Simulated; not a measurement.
# Fitting the PBEsol energy curve of TmSb

```
Tm Sb
1.0
     0.00000    3.05270    3.05270
     3.05270    0.00000    3.05270
     3.05270    3.05270    0.00000
Tm Sb
1 1
Direct
  0.50000 0.50000 0.50000
  0.00000 0.00000 0.00000
```

The cell was scaled at fixed shape and fractions and run with an electronic-structure code, all-electron LAPW, scalar-relativistic; PBEsol, k mesh 8 × 8 × 8 on the cell of 2 atoms, fermi-dirac occupations of 0.05 eV, collinear spin, ferromagnetic start, no spin-orbit coupling. Energies are those that the program minimises, any entropy of the smearing included. For a metal such a mesh isn't converged to the digits shown. The magnetic state is the one that the start led to, which needn't be the lowest. Plain semilocal runs treat an open f shell poorly.

```tsv
V (Å³/atom)	energy over the lowest row (meV/atom)
26.7412	24.083
27.3101	11.623
27.8791	?
28.4480	0.006
29.0170	0.000
29.5860	3.367
30.1549	9.777
```

Problem. Fit the third-order Birch-Murnaghan form, give V0, B0 and B′, and predict the energy left open.

Solution. With y = (V0/V)^(2/3), E = E0 + (9 V0 B0/16) [(y - 1)³ B′ + (y - 1)² (6 - 4y)]. Least squares through the rows shown give V0 = 28.7311 Å³/atom, E0 = -0.440 meV, B0 = 50.42 GPa (1 eV/Å³ = 160.218 GPa) and B′ = 4.15, with a largest miss of 0.002 meV. At V = 27.8791 the form with these constants gives 3.746 meV; the run gave 3.745 meV an atom.

The PBEsol equation of state behind this (2 atoms in its input) took 14 min (wall time) on 2 threads of Arm Neoverse V2. The host was shared, and the program was a development build.
